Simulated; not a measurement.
Runs of the program on TiAu. It takes space group Pm-3m (No. 221, cubic). Conventional cell: a = 3.254 Å, b = 3.254 Å, c = 3.254 Å, α = 90.00°, β = 90.00°, γ = 90.00°. Au (site symmetry m-3m) is surrounded by 8 Ti at 2.82 Å. Ti (site symmetry m-3m) has 8 Au at 2.82 Å as nearest neighbours. Measurements of this composition are mostly on another form, of space group No. 51.

| task | level | spin | cell | points for each segment of the path | gap on the mesh (eV) | pressure (GPa) | relaxed volume (Å³/atom) |
| --- | --- | --- | --- | --- | --- | --- | --- |
| single point | B3LYP | off | as given | - | none | (a) | - |
| relaxation of cell and atoms | PBEsol0 | off | relaxed | - | none | 0.0 | (b) |
| relaxation of cell and atoms | HSE06 | off | relaxed | - | none | 0.0 | 16.99 |
| band structure | HSE06 | off | as given | 4 | none | -2.1 | - |
| single point | PBE0 | SOC, no magnetisation | as given | - | none | -3.1 | - |
| single point | HSE06 | SOC, no magnetisation | as given | - | none | -3.0 | - |
| single point | PBEsol0 | off | as given | - | none | -7.0 | - |

Alike in all rows: potentials or basis built-in PAW; k mesh 4 × 4 × 4; cutoff (eV) 420; smearing fermi-dirac 0.05 eV; the mesh is coarse, so values aren't converged.

Q: Estimate the missing entries.

A: (a) 3.6; (b) 16.49.

Caveats: all runs use coarse meshes; the PAW data sets come from PBE, with cores solved anew for the run's functional, which leaves a small shift of forces and pressure; the thresholds are loose for stress (some runs); the plane-wave basis is chosen anew once the cell has moved, so the energies of steps on either side of that aren't comparable (some runs); spin-orbit coupling is left out, which moves the levels of the heavy elements (some runs).

A k mesh can miss the band edges, and rows without SOC leave out spin-orbit coupling on Au.

A gap of «none» marks a metal or a gap under the smearing width.

Time and hardware: 7 timed runs behind this (inputs of 2 atoms) took 16 s to 1.7 min of wall time each (median 72 s), on 2 threads of AMD EPYC 7R13 (Zen 3) or Intel Xeon Platinum 8259CL (Skylake/Cascade Lake), plus one NVIDIA H100 GPU for 6 of the runs. Of these: PBEsol0 single point, 16 s on 2 threads; HSE06 cell relaxation, 70 s on one NVIDIA H100 GPU, with 2 threads; PBE0 single point with spin-orbit coupling, 75 s on one NVIDIA H100 GPU, with 2 threads; PBEsol0 cell relaxation, 1.7 min on one NVIDIA H100 GPU, with 2 threads. Each time covers all that its run computed. The hosts were shared, and the program was a development build.
